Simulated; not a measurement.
## Does relaxation matter for the field gradients of Ca3P2O8?

Start: an entry of the Crystallography Open Database (COD).

Space group R-3m:H (No. 166); a = 5.2522, c = 18.6900 Å, γ = 120.00°.

```
site  Wyckoff  site symmetry       x       y       z
 Ca1       3a            -3m  0.0000  0.0000  0.0000
 Ca2       6c             3m  0.0000  0.0000  0.2036
   P       6c             3m  0.0000  0.0000  0.4051
  O6       6c             3m  0.0000  0.0000  0.3237
  O8      18h             .m  0.8404  0.6808  0.4328
```

One atom of each set is listed; the run and its k-mesh use a cell of 13 atoms with edges of 6.93, 6.93, 6.93 Å.

Level of theory: DFT, PBE, plane waves and PAW (field gradients read without the response of the frozen cores, which leaves them typically 4 to 6 % off), scalar-relativistic, 420 eV cutoff, Γ-centred 5×5×5 k-points, Fermi–Dirac smearing 0.02 eV.

The largest force at the start is 0.82 eV/Å. Relaxing the ions at fixed cell moves them by 0.015 Å at most (atom 6, O) and 0.012 Å rms. End positions:

Ca1 (0.0000, 0.0000, 0.0000)
Ca2 (0.0000, 0.0000, 0.2035)
P (0.0000, 0.0000, 0.4050)
O6 (0.0000, 0.0000, 0.3229)
O8 (0.8388, 0.6776, 0.4330)

```csv
site,moved (Å),first shell before,first shell after,V_zz before (10²¹ V/m²),η before
Ca1,0.000,6 O at 2.44 Å,6 O at 2.43 Å,-4.59,0.00
Ca2,0.001,10 O at 2.25–2.69 Å,10 O at 2.23–2.69 Å,-3.73,0.00
P,0.001,4 O at 1.52–1.54 Å,4 O at 1.53–1.56 Å,-0.85,0.00
O6,0.015,"1 P at 1.52 Å, 1 Ca at 2.25 Å, angle 180°","1 P at 1.53 Å, 1 Ca at 2.23 Å, angle 180°",8.22,0.00
O8,0.015,1 P at 1.54 Å,1 P at 1.56 Å,7.76,0.31
```

Problem. How do the gradients change?

Solution. 

```
site  V_zz after  η after  change of V_zz
 Ca1       -4.76     0.00           -0.17
 Ca2       -3.90     0.00           -0.17
   P       -0.80     0.00           +0.05
  O6        8.63     0.00           +0.41
  O8        8.21     0.29           +0.45
```

The largest change of V_zz is on O8, from 7.76 to 8.21. In per cent, |V_zz| changes by +4 to +5 on Ca, -6 on P, +5 to +6 on O (all sites that start above 0.5).

Time and hardware: of two timed runs behind this (inputs of 13 atoms), the shorter took 6.6 s of wall time and the longer 14 s, on one thread of AMD EPYC 9R14 (Zen 4). Launch command: `dft run input.yaml --threads 1 --pin off --max-ram 3072MiB --backend cpu --events-out ev --progress --plain --runs-dir out`. The hosts were shared, so the times are rough. The program was a development build.
